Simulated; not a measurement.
**RbMnBr3, single run**

Input:

```yaml
crystal:
  lattice:
    - [3.736225, 6.47133, 0.0]
    - [-3.736225, 6.47133, 0.0]
    - [0.0, 0.0, 6.552163]
  atoms:
    - { symbol: Rb, position: [0.3333, 0.3334, 0.75] }
    - { symbol: Rb, position: [0.6666, 0.6667, 0.25] }
    - { symbol: Br, position: [0.16, 0.16, 0.25] }
    - { symbol: Br, position: [0.84, 0.32, 0.75] }
    - { symbol: Br, position: [0.68, 0.16, 0.25] }
    - { symbol: Br, position: [0.84, 0.84, 0.75] }
    - { symbol: Br, position: [0.16, 0.68, 0.25] }
    - { symbol: Br, position: [0.32, 0.84, 0.75] }
    - { symbol: Mn, position: [0.0, 0.0, 0.0] }
    - { symbol: Mn, position: [0.0, 0.0, 0.5] }
  symmetry: { tolerance: 0.0003 }
kpoints:
  mp_grid: { grid: [3, 3, 3], shift: [0, 0, 0] }
magnetization:
  spin_polarized: false
scf:
  occupations: { method: fermi_dirac }
hamiltonian:
  pseudopotentials: { kind: paw }
  xc: pbe
  dispersion: d3bj
basis:
  ecutwfc: 420
output:
  forces: true
  stress: true
  eigenvalues: true
```

Run with:

```bash
dft run input.yaml --threads 1 --pin off --max-ram 2560MiB --backend cpu --events-out ev --progress --plain --runs-dir out
```

Origin of the cell: a database entry, scaled a little.

The smearing width isn't typed, so it takes its default of 0.1 eV.

Output (shortened):

```
Warning: the atoms were moved onto the symmetric positions of the space group found under crystal.symmetry.tolerance 3.0e-4 (fractional; no operation is sought that the atoms, as they stand i […]
Pseudopotentials: kind: paw
Pseudopotential: Rb, paw, valence charge 9, recommended cutoff 420 eV (normal), Rb.paw
Pseudopotential: Br, paw, valence charge 7, recommended cutoff 420 eV (normal), Br.paw
Pseudopotential: Mn, paw, valence charge 15, recommended cutoff 420 eV (normal), Mn.paw
Functional definition: PBE
  exchange = pbe_x(kappa = kappa, mu = beta*pi^2/3)
  correlation = pbe_c(beta = beta)
Crystal: 10 atoms, lattice volume = 316.841 Å³
Basis set: ecut = 420 eV, 6213 PW (Γ), exchange–correlation on 100×100×90 points (8 copies of the dense FFT grid, shifted against one another)
Bands: 55, of which v1, the nominal top of the filled ones, is band 45 counted from 1 (44 counted from 0)
Symmetry: 24 space group operations
[… 8 lines left out …]
Initial density: superposition of atomic densities (neutral atoms: chi_scale 0, normalization atom), corrected by the library's trained network
Functional: x = pbe(κ = 0.804, μ = 0.219515), c = pbe(β = 0.066725)
SCF iter   1: F=—  HF=-31041.089234 eV  Δρ=1.61e-3  dr2=2.39e-3  defer=2
SCF iter   2: F=—  HF=-31041.099476 eV  Δρ=4.06e-3  dr2=1.55e-2  defer=3
SCF iter   3: F=—  HF=-31041.096674 eV  Δρ=1.12e-3  dr2=1.21e-3  defer=3
SCF iter   4: F=—  HF=-31041.096428 eV  Δρ=8.45e-5  dr2=3.41e-5  defer=3
SCF iter   5: F=—  HF=-31041.096343 eV  Δρ=9.68e-5  dr2=2.96e-5  defer=3
SCF iter   6: F=—  HF=-31041.096341 eV  Δρ=5.79e-5  dr2=9.60e-6  defer=3
SCF iter   7: F=—  HF=-31041.096340 eV  Δρ=1.67e-5  dr2=8.16e-7  defer=3
SCF iter   8: F=-31041.096340 eV  HF=-31041.096340 eV  Δρ=2.54e-6  dr2=2.78e-8
WARN: dispersion: an atom stands within reach of a switch of its C6 between two reference coordination numbers of its element: through that C6 alone, e_disp changes by 0.025 eV or more while […]
SCF 1 converged in 8 iterations: F = -31041.096340 eV  dr2 = 2.78e-8
SCF converged after 8 iterations
Free energy (F): -31041.096340 eV
Harris-Foulkes:  -31041.096340 eV  (|F-HF|=1.24e-8)
Internal energy: -31040.698326 eV  (E = F + TS)
E sigma→0 (E₀):  -31040.897333 eV
Entropy (-TS):   -0.398014 eV (-39.801 meV/atom)
Fermi energy:    5.101277 eV
--- Per-component energies (eV) ---
  E_band       = -1005.781399
  E_kinetic    = 1788.696570
  E_local      = -9802.588943  (includes V_loc(G=0)·N_el)
  E_nonlocal   = 1260.847847
  E_hartree    = 3839.340551
  E_xc         = -2068.686283
  E_vxc        = -1177.230280  (∫ρ·V_xc dr)
  E_paw        = -21323.520247  (= ΣΔE_a)
  E_vpaw       = -754.197277  (= ΣTr[D̂ρ^β])
  E_aug_tail   = -0.000021  (compensation charges beyond the density's cutoff)
  E_ewald      = -4732.591650
  E_disp       = -2.196151  (pairwise vdW)
  E_smearing   = -0.398014  (= −TS)
  Σ components = -31041.096340   (vs F -31041.096340, Δ=0.00e0)
--- Forces (eV/Å), atoms counted from 1 ---
  atom   1  Rb     0.000000    -0.000000    -0.000000
  atom   2  Rb    -0.000000     0.000000     0.000000
  atom   3  Br    -0.000000    -0.894546    -0.000000
  atom   4  Br     0.774700    -0.447273    -0.000000
  atom   5  Br     0.774700     0.447273     0.000000
  atom   6  Br     0.000000     0.894546     0.000000
  atom   7  Br    -0.774700     0.447273     0.000000
  atom   8  Br    -0.774700    -0.447273    -0.000000
  atom   9  Mn     0.000000    -0.000000     0.000000
  atom  10  Mn     0.000000    -0.000000    -0.000000
  max |Σ_I F_I| component: 2.22e-16 eV/Å
--- Stress (GPa, compression-positive) ---
       -3.763605      -0.000000       0.000000
       -0.000000      -3.763605      -0.000000
        0.000000      -0.000000      -6.164555
  P = ⅓ Tr σ = -4.5639 GPa (-45.639 kbar)
```

Caveats: no spin polarisation, so a magnetic state may lie lower; the k mesh is coarse if the cell is a metal.

It ran for 9 s of wall time on 1 CPU thread(s) of a shared host, from the program's own first density.
